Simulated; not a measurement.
## CsBr: two-dimensional strain map

Method: DFT LDA, scalar-relativistic, plane waves, PAW. Settings: plane waves to 420 eV, k-mesh 6×6×6 (Γ-centred), Gaussian smearing 0.05 eV. Spin–orbit coupling is left out, which matters for the heavy elements here. No spin polarisation. Energies are free energies at this smearing, counted from the undisturbed cell; pressure is positive in compression.

The undisturbed cell (as given, not relaxed at this level; it stands at -1.7 GPa):

```
Cs Br
1.0
     4.28600    0.00000    0.00000
     0.00000    4.28600    0.00000
     0.00000    0.00000    4.28600
Cs Br
1 1
Direct
  0.00000 0.00000 0.00000
  0.50000 0.50000 0.50000
```

The cell is strained by p along both x and y and by q along z, fractional coordinates fixed. Points are written (p, q).

Energy above the undisturbed cell in meV/atom (a dash: not computed):

```
 p \ q  -0.030  -0.015  0.000  0.015  0.030
-0.030   -22.3   -20.5  -16.9  -11.6   -4.8
-0.015   -18.1   -15.1  -10.5   -4.3    3.3
 0.000    -9.3    -5.4    0.0    6.9   15.2
 0.015     3.4     8.0   14.1   21.5   30.2
 0.030    19.7    24.8   31.3   39.1   48.1
```

Pressure in GPa:

| p \ q | -0.030 | -0.015 | 0.000 | 0.015 | 0.030 |
| --- | --- | --- | --- | --- | --- |
| -0.030 | -0.3 | -0.6 | -0.8 | -1.1 | -1.3 |
| -0.015 | -0.8 | -1.1 | -1.3 | -1.5 | -1.7 |
| 0.000 | -1.3 | -1.5 | -1.7 | -1.8 | -2.0 |
| 0.015 | -1.7 | -1.8 | -2.0 | -2.1 | -2.3 |
| 0.030 | -2.0 | -2.1 | -2.3 | -2.4 | -2.5 |

Gap on the k-mesh in eV:

```
 p \ q  -0.030  -0.015  0.000  0.015  0.030
-0.030    4.50    4.40   4.30   4.20   4.11
-0.015    4.32    4.31   4.22   4.14   4.05
 0.000    4.15    4.15   4.13   4.06   3.97
 0.015    3.99    3.99   3.98   3.96   3.89
 0.030    3.83    3.83   3.83   3.82   3.80
```

Time and hardware: 25 of the runs behind this (LDA single point; inputs of 2 atoms) needed 1.3 to 2.6 s of wall time each (median 2.4 s), on one thread (processor not recorded). The program was a development build.
